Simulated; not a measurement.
**Two runs on Sb**

Structure from Materials Project entry mp-7761 (possibly hypothetical), not relaxed further. The listed cell was then made from it by scaling, straining or moving an atom.

First run: DFT, r2SCAN, all-electron LAPW, scalar-relativistic.

Command: `dft run input.yaml --threads 1 --pin off --max-ram 2048MiB --backend cpu --events-out ev --progress --plain --runs-dir out` The run took 17 s on 1 thread of Arm Neoverse V1 (shared host), peak memory 0.37 GiB.

```yaml
crystal:
  lattice:
    - [-1.9020240592, 1.9020240592, 1.9020240592]
    - [1.9020240592, -1.9020240592, 1.9020240592]
    - [1.9020240592, 1.9020240592, -1.9020240592]
  atoms:
    - { symbol: Sb, position: [0.0, 0.0, 0.0] }
kpoints:
  mp_grid: { grid: [12, 12, 12] }
scf:
  occupations: { method: fermi_dirac, width: 0.08 }
hamiltonian:
  xc: r2scan
  pseudopotentials: { kind: all_electron, lapw: { basis_error: 0.00025 } }
output:
  forces: true
  stress: true
  eigenvalues: true
```

Result: converged; pressure -1.24 GPa; 9 SCF iterations.

No spin–orbit coupling, which matters for the heavy atoms here.

The input is then changed:

```diff
@@ -7,5 +7,5 @@
     - { symbol: Sb, position: [0.0, 0.0, 0.0] }
 kpoints:
-  mp_grid: { grid: [12, 12, 12] }
+  mp_grid: { grid: [8, 8, 8] }
 scf:
   occupations: { method: fermi_dirac, width: 0.08 }
```

(1) Predict the outcome of the changed run.

## Answers

(1) It converged; energy at zero smearing +31.1 meV/atom from the first run; pressure -1.48 GPa; 10 SCF iterations.
